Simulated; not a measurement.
A 6-atom cell of SnS₂ (P6_3mc) from a materials database, relaxed with r2SCAN+rVV10, was run under altered settings. All numbers are computed, without spin polarisation but where a row says otherwise.

```
Sn S
1.0
     3.66087    0.00000    0.00000
    -1.83043    3.17041    0.00000
     0.00000    0.00000   11.93995
Sn S
2 4
Direct
  0.33333 0.66667 0.62504
  0.66667 0.33333 0.12504
  0.66667 0.33333 0.74761
  0.33333 0.66667 0.24761
  0.00000 0.00000 0.00236
  0.00000 0.00000 0.50236
```

The base run's other keys:
```yaml
kpoints:
  mp_grid: { grid: [6, 6, 2] }
hamiltonian:
  xc: hse06
scf:
  occupations: { method: fixed }
  n_extra_bands: 5
```

It takes 14 iterations with 2691 plane waves at 420 eV and 14 k points, and leaves a mean stress of -0.09 GPa. The gap over this mesh is 2.172 eV. It ran on 4 threads of Intel(R) Xeon(R) Processor @ 2.50GHz (Skylake/Cascade Lake) (shared host).

Outcomes, with energy and stress as changes against the base:
```tsv
setting	outcome	ΔF (meV/atom)	Δ mean stress (GPa)	gap on the mesh (eV)	iterations	wall time
PBE hybrid, exx coeff 0.1, omega 0.3 1/Å	converged	–	+2.0	1.563	14	88 s
scf.convergence.dr2_threshold: 0.0001	converged, warned	0.0	0.0	2.172	14	110 s
```
A dash marks a value that wasn't obtained or can't be compared. Stress is positive in compression. The base took 110 s. The base's mesh is coarse for a hybrid, so its own values aren't converged.

- PBE hybrid, exx coeff 0.1, omega 0.3 1/Å. That is 10 % exact exchange, screened with ω = 0.3 1/Å, against HSE06's 25 % screened at 0.208 1/Å. The mean stress moves by +2.0 GPa and the gap on the mesh by -0.609 eV (to 1.563). Totals of different functionals aren't comparable.
- scf.convergence.dr2_threshold: 0.0001. It converges in 14 iterations, as the base does. Even so loose a threshold leaves the results unchanged here, which can't be counted on. Warned: force scf threshold loose.

Within 1 meV an atom, 0.1 GPa and 0.005 eV of the base stay: scf.convergence.dr2_threshold: 0.0001.

Spin-orbit coupling is left out, which matters wherever the heavy atoms make up the band edges.

The meshes of the hybrids are coarse, so their gaps aren't converged to the digits shown.
